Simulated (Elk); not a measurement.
# BaS in Elk: the effect of functional

BaS:

```
Ba S
1.0
     0.00000    3.19375    3.19375
     3.19375    0.00000    3.19375
     3.19375    3.19375    0.00000
Ba S
1 1
Direct
  0.00000 0.00000 0.00000
  0.50000 0.50000 0.50000
```

Alike in all runs:

- Program: Elk 11.2.3 (patched build)
- Task: band structure
- Potentials or basis: APW+lo
- rgkmax: 8
- k mesh: 7 × 7 × 7
- Occupations: fermi-dirac, width 0.05 eV
- Spin: no spin polarisation

| functional | gap on the mesh (eV) |
| --- | --- |
| LDA | 2.07 |
| PBEsol | 2.14 |
| TB-mBJ | ? |

**Question.** What does the run with functional TB-mBJ give?

**Answer.** gap on the mesh 3.28 eV.

Caveats: spin-orbit coupling is left out, which moves the levels of the heavy elements; this is a model potential without an energy functional, so only levels have meaning (some runs).

A k mesh can miss the band edges.

Runs at the PBE level aren't shown here.

Wall time of the runs with 2 atoms in the input: LDA band structure, 13 s; PBEsol band structure, 15 s; TB-mBJ band structure, 89 s. They ran on 2 threads of Arm Neoverse V1. Each time covers all that its run computed. The hosts were shared, so the times are rough.
